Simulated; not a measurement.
KBiS$_{2}$ (R-3m), a sublattice moved along a line

Method: DFT PBEsol, scalar-relativistic, plane waves, PAW. Settings: plane waves to 420 eV, k-mesh 9×9×9 (Γ-centred), Gaussian smearing 0.05 eV. Spin–orbit coupling is left out, which matters for the heavy elements here. No spin polarisation. Energies are free energies at this smearing, counted from the undisturbed cell; pressure is positive in compression.

Zero of the scan (as given, not relaxed at this level; it stands at -1.1 GPa):

```
CELL_PARAMETERS angstrom
2.06440 1.19188 7.36347
-2.06440 1.19188 7.36347
0.00000 -2.38376 7.36347
ATOMIC_POSITIONS crystal
K 0.50000 0.50000 0.50000
Bi 0.00000 0.00000 0.00000
S 0.73773 0.73773 0.73773
S 0.26227 0.26227 0.26227
```

Every K atom is moved by x along the Cartesian unit vector (-0.648, -0.374, -0.663); the cell and all other atoms stay fixed.

| x (Å) | ΔE (meV/cell) | force along x on the moved atoms (eV/Å) | pressure (GPa) | gap on the mesh (eV) |
| --- | --- | --- | --- | --- |
| -0.1000 | 8.8 | 0.18 | -1.1 | 1.38 |
| -0.0500 | 2.2 | 0.09 | -1.1 | 1.38 |
| 0.0000 | 0.0 | 0.00 | -1.1 | 1.38 |
| 0.0750 | 4.9 | ? | -1.1 | 1.38 |

(1) Give the withheld values.

## Answers

(1) force along x on the moved atoms (eV/Å) at x (Å) = 0.0750: -0.13.

Time and hardware: 4 of the runs behind this (PBEsol single point; inputs of 4 atoms) took 5.3 to 23 s of wall time each, on one thread (processor not recorded). Launch command: `dft run input.yaml --threads 1 --pin off --max-ram 1228MiB --backend cpu --events-out ev --progress --plain --runs-dir out`. The program was a development build.
